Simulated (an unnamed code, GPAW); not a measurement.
## A script for YVO4 (GLLB-SC)

These are simulated results from GPAW 26.7.0, not measurements. The cell began as a measured structure and was relaxed with r2SCAN in plane waves (unnamed code). All runs are without spin polarisation, and a magnetic state may lie lower.

The symmetry is I4_1/amd (No. 141, tetragonal); a = 7.128 Å, c = 6.284 Å in the conventional setting, 13.31 Å³ an atom. Y is surrounded by 8 O at 2.30–2.43 Å; V is surrounded by 4 O at 1.71 Å; O is surrounded by 1 V at 1.71 Å and 2 Y at 2.30–2.43 Å.

GLLB-SC is a model potential. Its fundamental gap is the Kohn-Sham gap plus a derivative discontinuity, which the script evaluates at the band edges among the listed k points. Its total energy isn't variational and serves nothing here.

Input script:

```python
import json
from ase import Atoms
from gpaw import GPAW, PW, FermiDirac

atoms = Atoms(['Y', 'Y', 'V', 'V', 'O', 'O', 'O', 'O', 'O', 'O', 'O', 'O'],
              cell=[[-3.56424511, 3.56424511, 3.14206754], [3.56424511, -3.56424511, 3.14206754], [3.56424511, 3.56424511, -3.14206754]],
              scaled_positions=[[0.0, 0.0, 0.0], [0.75, 0.25, 0.5], [0.5, 0.5, 0.0], [0.25, 0.75, 0.5], [0.510406213, 0.326364456, 0.184041757], [0.076364456, 0.392322698, 0.315958243], [0.142322698, 0.326364456, 0.815958243], [0.076364456, 0.760406213, 0.684041757], [0.239593787, 0.923635544, 0.315958243], [0.673635544, 0.489593787, 0.815958243], [0.607677302, 0.923635544, 0.684041757], [0.673635544, 0.857677302, 0.184041757]],
              pbc=True)
calc = GPAW(mode=PW(400), xc='GLLBSC', kpts={'size': (4, 4, 4), 'gamma': True},
            occupations=FermiDirac(0.02), maxiter=100, legacy_gpaw=True, txt='gpaw.txt')
atoms.calc = calc
res = {'energy': atoms.get_potential_energy(force_consistent=True)}
res['electrons'] = calc.get_number_of_electrons()
res['k'] = calc.get_ibz_k_points().tolist()
res['levels'] = [calc.get_eigenvalues(kpt=i).tolist() for i in range(len(res['k']))]
points = [[0.0, 0.0, 0.0], [0.0, 0.0, 0.5], [-0.5, 0.5, 0.5], [0.444283, 0.444283, -0.444283], [-0.444283, 0.555717, 0.444283], [0.25, 0.25, 0.25], [0.0, 0.5, 0.0], [0.0625, 0.0625, -0.0625]]
bands = calc.fixed_density(kpts=points, symmetry='off', nbands=round(res['electrons']) // 2 + 6, convergence={'bands': -2}, txt='bands.txt')
res['points'] = [bands.get_eigenvalues(kpt=i).tolist() for i in range(len(points))]
homo, lumo = bands.get_homo_lumo()
potential = calc.hamiltonian.xc.response.calculate_discontinuity_potential(homo, lumo)
res['discontinuity'] = bands.hamiltonian.xc.response.calculate_discontinuity(potential)
json.dump(res, open('results.json', 'w'))
print('free energy (eV):', round(res['energy'], 5))
```

Command: `python run.py`.

The log gpaw.txt, trimmed of paths, versions and times, then the last line on the terminal. An iter line gives the energy in eV and the logarithms of the changes of orbitals (plane waves alone) and density (c: converged):

```
___ ___ ___ _ _ _
 |   |   |_  | | | |

 | | | | | . | | | |

 |__ |  _|___|_____|  26.7.0
 |___|_|

Input parameters:
  kpts: {gamma: True,
         size: (4, 4, 4)}
  maxiter: 100
  mode: {ecut: 400.0,
         name: pw}
  occupations: {fixmagmom: False,
                name: fermi-dirac,
                width: 0.02}
  xc: GLLBSC

System changes: positions, numbers, cell, pbc, initial_charges, initial_magmoms

Initialize ...

species:
  Y:
    name:    Yttrium
    Z:       39.0
    valence: 11
    core:    28
    charge:  0.0  # [|e|]
    compensation charges:
      type: gauss
      rc: 0.40  # [Å]
      lmax: 2
    cutoffs:
      filter: 2.39  # [Å]
      core: 1.70  # [Å]
    projectors
    | kind |    occ | energy [eV] | rcut [Å] |

    |------|--------|-------------|----------|

    |   4s |  2.000 |     -47.003 |    1.328 |

    |   5s |  2.000 |      -4.028 |    1.328 |

    |   4p |  6.000 |     -27.024 |    1.318 |

    |   5p |  0.000 |      -1.279 |    1.318 |

    |   4d |  1.000 |      -2.018 |    1.286 |

    |    d |        |      25.193 |    1.286 |

    Using partial waves for Y as LCAO basis

  V:
    name:    Vanadium
    Z:       23.0
    valence: 13
    core:    10
    charge:  0.0  # [|e|]
    compensation charges:
      type: gauss
      rc: 0.37  # [Å]
      lmax: 2
    cutoffs:
      filter: 2.14  # [Å]
      core: 0.96  # [Å]
    projectors
    | kind |    occ | energy [eV] | rcut [Å] |

    |------|--------|-------------|----------|

    |   3s |  2.000 |     -72.418 |    1.254 |

    |   4s |  2.000 |      -6.895 |    1.254 |

    |   3p |  6.000 |     -46.043 |    1.281 |

    |   4p |  0.000 |      -3.284 |    1.281 |

    |   3d |  3.000 |      -6.729 |    1.169 |

    |    d |        |      20.482 |    1.169 |

    Using partial waves for V as LCAO basis

  O:
    name:    Oxygen
    Z:       8.0
    valence: 6
    core:    2
    charge:  0.0  # [|e|]
    compensation charges:
      type: gauss
      rc: 0.21  # [Å]
      lmax: 2
    cutoffs:
      filter: 1.17  # [Å]
      core: 0.83  # [Å]
    projectors
    | kind |    occ | energy [eV] | rcut [Å] |

    |------|--------|-------------|----------|

    |   2s |  2.000 |     -28.986 |    0.688 |

    |   2p |  4.000 |     -13.358 |    0.598 |

    |    s |        |      -1.774 |    0.688 |

    |    p |        |      13.853 |    0.598 |

    |    d |        |       0.000 |    0.619 |

    Using partial waves for O as LCAO basis

Reference energy: -251927.858212  # eV

Spin-paired calculation

Convergence criteria:
 Maximum [total energy] change in last 3 cyles: 0.0005 eV / valence electron
 Maximum integral of absolute [dens]ity change: 0.0001 electrons / valence electron
 Maximum integral of absolute [eigenst]ate change: 4e-08 eV^2 / valence electron
 Maximum number of scf [iter]ations: 100
 (Square brackets indicate name in SCF output, whereas a 'c' in
 the SCF output indicates the quantity has converged.)

Symmetries present (total): 8

  ( 1  1  1)  ( 1  0  0)  ( 0  1  0)  ( 0  0  1)  ( 0  0 -1)  ( 0 -1  0)
  ( 0  0 -1)  ( 0  1  0)  ( 1  0  0)  (-1 -1 -1)  ( 1  1  1)  (-1  0  0)
  ( 0 -1  0)  ( 0  0  1)  (-1 -1 -1)  ( 0  1  0)  (-1  0  0)  ( 0  0 -1)
[... 11 lines left out ...]
   3:     0.25000000    0.00000000    0.00000000          8/64
   4:     0.25000000    0.25000000   -0.25000000          2/64
   5:     0.25000000    0.25000000    0.25000000          2/64
   6:     0.50000000    0.00000000    0.25000000          8/64
   7:     0.50000000    0.00000000    0.50000000          4/64
   8:     0.50000000    0.25000000    0.25000000         16/64
   9:     0.50000000    0.25000000    0.50000000          8/64
          ...
  12:     0.50000000    0.50000000    0.50000000          1/64

Wave functions: Plane wave expansion
  Cutoff energy: 400.000 eV
  Number of coefficients (min, max): 2884, 2916
  Pulay-stress correction: 0.000000 eV/Ang^3 (de/decut=0.000000)
  Using FFTW library
  ScaLapack parameters: grid=1x1, blocksize=None
  Wavefunction extrapolation:
    Improved wavefunction reuse through dual PAW basis

Occupation numbers: Fermi-Dirac:
  width: 0.0200  # eV

Eigensolver
   Davidson(niter=2)

Densities:
  Coarse grid: 28*28*28 grid
  Fine grid: 56*56*56 grid
  Total Charge: 0.000000

Density mixing:
  Method: separate
  Backend: msr1
  Linear mixing parameter: 0.05
  old densities: 10
  Width of damping distribution: 1.1
  Damping of long wavelength oscillations: 20

Hamiltonian:
  XC and Coulomb potentials evaluated on a 56*56*56 grid
  Using the GLLBSC Exchange-Correlation functional
  External potential:
    NoExternalPotential

XC parameters: GLLBSC functional being used consists of
  -----------------------------------------------------------------------
  | Weight | Module     | Description                                   |

  -----------------------------------------------------------------------
  |  1.000 | SCREENING  | GGA_X_PBE_SOL with 2 nearest neighbor stencil |

  |  1.000 | RESPONSE   | eps=0.0500 eV                                 |

  |  1.000 | XC         | GGA_C_PBE_SOL with 2 nearest neighbor stencil |

  -----------------------------------------------------------------------

Total number of cores used: 1

Number of atoms: 12
Number of atomic orbitals: 84
Number of bands in calculation: 62
Number of valence electrons: 96
Bands to converge: occupied

... initialized

Initializing position-dependent things.

Density initialized from atomic densities
Creating initial wave functions:
  62 bands from LCAO basis set
Positions:
   0 Y      0.000000    0.000000    0.000000    ( 0.0000,  0.0000,  0.0000)
   1 Y      0.000000    3.564245    1.571034    ( 0.0000,  0.0000,  0.0000)
   2 V      0.000000    0.000000    3.142068    ( 0.0000,  0.0000,  0.0000)
   3 V      3.564245    0.000000    1.571034    ( 0.0000,  0.0000,  0.0000)
   4 O      0.000000    1.311940    2.050918    ( 0.0000,  0.0000,  0.0000)
   5 O      2.252305    0.000000    0.479885    ( 0.0000,  0.0000,  0.0000)
   6 O      3.564245    2.252305   -1.091149    ( 0.0000,  0.0000,  0.0000)
   7 O      4.876185    0.000000    0.479885    ( 0.0000,  0.0000,  0.0000)
   8 O      3.564245   -1.311940    2.662183    ( 0.0000,  0.0000,  0.0000)
   9 O      2.252305    3.564245    1.091149    ( 0.0000,  0.0000,  0.0000)
  10 O      3.564245    1.311940    2.662183    ( 0.0000,  0.0000,  0.0000)
  11 O      1.311940   -0.000000    4.233217    ( 0.0000,  0.0000,  0.0000)

Unit cell:
           periodic     x           y           z      points  spacing
  1. axis:    yes   -3.564245    3.564245    3.142068    28     0.1684
  2. axis:    yes    3.564245   -3.564245    3.142068    28     0.1684
  3. axis:    yes    3.564245    3.564245   -3.142068    28     0.1800

  Lengths:   5.939720   5.939720   5.939720
  Angles:  106.250243 106.250243 116.125182

Effective grid spacing dv^(1/3) = 0.1938

iter:   1  -132.893657
iter:   2  -126.351058   -0.62  -0.88
iter:   3  -114.604894   +0.42  -0.91
iter:   4   -96.804751   -0.53  -0.94
iter:   5   -94.434502   -1.63  -1.42
iter:   6   -94.942365   -1.19  -1.50
iter:   7   -92.262805   -1.26  -1.33
iter:   8   -91.819201   -1.81  -2.16
iter:   9   -91.627282   -2.77  -2.33
iter:  10   -91.086645   -2.30  -2.41
iter:  11   -91.212778   -3.44  -2.24
iter:  12   -91.410879   -2.98  -2.35
iter:  13   -91.455250   -3.32  -3.23
iter:  14   -91.344896   -4.35  -3.15
iter:  15   -91.368411   -5.72  -3.38
iter:  16   -91.387585c  -5.10  -3.67
iter:  17   -91.386293c  -5.78  -3.97
iter:  18   -91.372770c  -5.83  -3.89
iter:  19   -91.372438c  -6.27  -4.65c
iter:  20   -91.378011c  -6.86  -4.57c
iter:  21   -91.377945c  -7.44c -5.11c

Converged after 21 iterations.

Energy contributions relative to reference atoms: (reference = -251927.858212)

Kinetic:        +14.314760
Potential:      -14.338378
External:        +0.000000
XC:             -88.727899
Entropy (-ST):   -0.000000
Local:           -2.626428
SIC:             +0.000000
--------------------------
Free energy:    -91.377945
Extrapolated:   -91.377945

GLLBSC response reference energy: 0.47735 eV (from HOMO)

Showing only first 2 kpts
 Kpt  Band  Eigenvalues  Occupancy
  0    46      0.22015    2.00000
  0    47      0.47698    2.00000
  0    48      4.33994    0.00000
  0    49      4.92603    0.00000

  1    46      0.16443    2.00000
  1    47      0.33933    2.00000
  1    48      4.53493    0.00000
  1    49      4.93110    0.00000

Fermi level: 1.72515

Gap: 3.863 eV
Transition (v -> c):
  (s=0, k=0, n=47, [0.00, 0.00, 0.00]) -> (s=0, k=0, n=48, [0.00, 0.00, 0.00])
No difference between direct/indirect transitions

free energy (eV): -91.37795
```

The gap in the log is over the mesh alone; results.json adds the listed points. GLLB-SC gives a gap of 4.95 eV (3.861 eV Kohn-Sham over the listed points plus 1.088 eV discontinuity). On the same cell, plane-wave PBE (unnamed code, 6×6×6 k points and the special points) gives a gap of 2.97 eV and r2SCAN a gap of 3.34 eV; on shared hosts these took about 11 and 26 core-seconds on the 12-atom cell. Semilocal gaps usually lie below measured ones.
